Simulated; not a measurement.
Debugging a calculation of Hf2Si

Someone meant to compute Hf2Si with PBEsol, plane waves and PAW and wrote this input.

```yaml
crystal:
  lattice:
    - [-1.7332410638, 1.7332410638, 1.3667707346]
    - [1.7332410638, -1.7332410638, 1.3667707346]
    - [1.7332410638, 1.7332410638, -1.3667707346]
  atoms:
    - { symbol: Hf, position: [0.84351362, 0.65648638, 0.5] }
    - { symbol: Hf, position: [0.34351362, 0.84351362, 0.18702724] }
    - { symbol: Hf, position: [0.15648638, 0.34351362, 0.5] }
    - { symbol: Hf, position: [0.65648638, 0.15648638, 0.81297276] }
    - { symbol: Si, position: [0.75, 0.75, 0.0] }
    - { symbol: Si, position: [0.25, 0.25, 0.0] }
basis:
  ecutwfc: 420
kpoints:
  mp_grid: { grid: [10, 10, 10] }
hamiltonian:
  xc: pbesol
scf:
  occupations: { method: gaussian, width: 0.1 }
  max_iter: 94
output:
  forces: true
  stress: true
  eigenvalues: true
```

Command:

```bash
dft run input.yaml --threads 1 --pin off --max-ram 2560MiB --backend cpu --events-out ev --progress --plain --runs-dir out
```

The program printed (HF is the Harris–Foulkes energy, dr2 the density residual in eV):

```text
Pseudopotential: Hf, paw, valence charge 26, recommended cutoff 420 eV (normal)
Pseudopotential: Si, paw, valence charge 4, recommended cutoff 420 eV (normal)
Crystal: 6 atoms, lattice volume = 16.424 Å³
Basis set: ecut = 420 eV, 325 PW (Γ), exchange–correlation on 40×40×40 points (8 copies of the dense FFT grid, shifted against one another)
Bands: 68, of which v1, the nominal top of the filled ones, is band 56 counted from 1 (55 counted from 0)
Symmetry: 16 space group operations
Space group: I4/mcm (ITA 140), of the structure as read, at distance tolerance 2.5e-5 Å
k-points: 102 of 1000
PAW frozen core: Hf, regenerated for the run's functional, and the local potential with it (the file was generated under x = pbe(κ = 0.804, μ = 0.2195), c = pbe(β = 0.0667))
PAW frozen core: Si, regenerated for the run's functional, and the local potential with it (the file was generated under x = pbe(κ = 0.804, μ = 0.2195), c = pbe(β = 0.0667))
Initial density: superposition of atomic densities, corrected by the library's trained network
SCF iter   1: HF=-63011.656913 eV  Δρ=2.16e0  dr2=3.44e2
SCF iter   2: HF=-63094.723794 eV  Δρ=1.25e0  dr2=1.22e2
SCF iter   3: HF=-63007.433821 eV  Δρ=2.83e-1  dr2=4.94e0
SCF iter   4: HF=-63008.199210 eV  Δρ=2.03e-1  dr2=2.17e0
   ...
SCF iter   9: HF=-63009.137749 eV  Δρ=1.71e-4  dr2=1.66e-6
SCF iter  10: HF=-63009.137747 eV  Δρ=3.87e-5  dr2=1.22e-7
SCF iter  11: F=-63009.137747 eV  HF=-63009.137747 eV  Δρ=5.29e-6  dr2=1.54e-9
SCF 1 converged in 11 iterations: F = -63009.137747 eV  dr2 = 1.54e-9
SCF converged after 11 iterations
Free energy (F): -63009.137747 eV
E sigma→0 (E₀):  -63009.135347 eV
Entropy (-TS):   -0.004800 eV (-0.800 meV/atom)
Fermi energy:    125.104117 eV
--- Forces (eV/Å), atoms counted from 1 ---
  atom   1  Hf    37.35494549   -37.35494549     0.00000000
  atom   2  Hf   -37.35494549   -37.35494549     0.00000000
  atom   3  Hf   -37.35494549    37.35494549     0.00000000
  atom   4  Hf    37.35494549    37.35494549     0.00000000
  atom   5  Si     0.00000000    -0.00000000     0.00000000
  atom   6  Si     0.00000000     0.00000000     0.00000000
--- Stress (GPa, compression-positive) ---
    12510.837926       0.000000       0.000000
        0.000000   12510.837926       0.000000
        0.000000      -0.000000   13331.603382
  P = ⅓ Tr σ = 12784.4264 GPa (127844.264 kbar)
```

Problem. Which fault does the input hold?
A. Lattice vectors converted from bohr twice
B. Fixed occupations on a metal
C. An unconverged density accepted at the iteration limit
D. No spin polarisation on a magnet
E. Two atoms' positions swapped

Solution. A. Every length is 0.529 of its true value, so the cell is crushed to 15 % of its volume. The cure is the vectors in angstrom.

The change to the input (which also takes the iteration limit of the reference run):

```diff
 crystal:
   lattice:
-    - [-1.7332410638, 1.7332410638, 1.3667707346]
-    - [1.7332410638, -1.7332410638, 1.3667707346]
-    - [1.7332410638, 1.7332410638, -1.3667707346]
+    - [-3.275352224, 3.275352224, 2.582823393]
+    - [3.275352224, -3.275352224, 2.582823393]
+    - [3.275352224, 3.275352224, -2.582823393]
 scf:
-  max_iter: 94
```

With the mended input the run converges and gives a pressure of -2.40 GPa, a largest force of 0.044 eV/Å, no gap. The faulty run's energy lay 105 eV per atom higher.

The mended run took 80 s on 1 thread of Intel(R) Xeon(R) Processor @ 2.50GHz (Skylake/Cascade Lake) (shared host), peak memory 0.77 GiB.